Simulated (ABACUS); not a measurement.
# Mo2N under changes of volume

One of the cells (11.990 Å³/atom); the others are scaled copies at fixed shape and fractional positions:

```xyz
3
Lattice="1.4408 0.8318 5.0021 -1.4408 0.8318 5.0021 0.0000 -1.6637 5.0021" Properties=species:S:1:pos:R:3 pbc="T T T"
Mo    0.0000    0.0000   11.3614
Mo    0.0000    0.0000    3.6449
N     0.0000    0.0000    0.0000
```

The cell comes from a database or a generator and needn't be the stable form of this composition.

* Program: ABACUS 3.10.1
* Functional: PBEsol
* Potentials or basis: PseudoDojo NC SR 0.4.1 PBEsol standard
* Cutoff: 1143 eV
* Density cutoff: 4572 eV
* Basis: plane waves
* k mesh: 11 × 11 × 11
* Occupations: fermi-dirac, width 0.05 eV
* Spin: no spin polarisation

```csv
volume (Å³/atom),energy over the lowest point (meV/atom),pressure (GPa),largest force (eV/Å)
11.271,?,?,?
11.510,5.26,7.3,0.040
11.750,0.00,0.0,0.150
11.990,5.08,-6.6,0.250
12.230,19.41,-12.4,0.340
12.470,42.02,-17.7,0.422
12.709,72.04,-22.3,0.497
```

What does the run at 11.271 Å³/atom give?

Energy over the lowest point 22.06 meV/atom; pressure 15.4 GPa; largest force 0.070 eV/Å.

Worked out: A Birch-Murnaghan fit of order 3 (a polynomial in V^(-2/3)) to the other rows has its minimum at 11.75 Å³/atom with B0 = V·E''(V) = 337 GPa and B' = 4.2 at fixed shape and positions, which overstates the stiffness. It gives 21.87 meV/atom at 11.271 Å³/atom, against the run's 22.06, and -dE/dV = 15.2 GPa, against 15.4.

Energies are extrapolated to zero smearing.

Caveats: there are fewer bands than atomic start orbitals, so a level may be missed at k points of high symmetry.

Timing: 7 timed runs behind this (PBEsol equation of state; inputs of 3 atoms) took 3.2 to 4.1 min of wall time each (median 3.6 min), on 4 MPI ranks of Intel Xeon Platinum 8259CL (Skylake/Cascade Lake). Launch command: `OMP_NUM_THREADS=1 mpirun -np 4 abacus > log`. The hosts were shared with other jobs, which can slow a run.
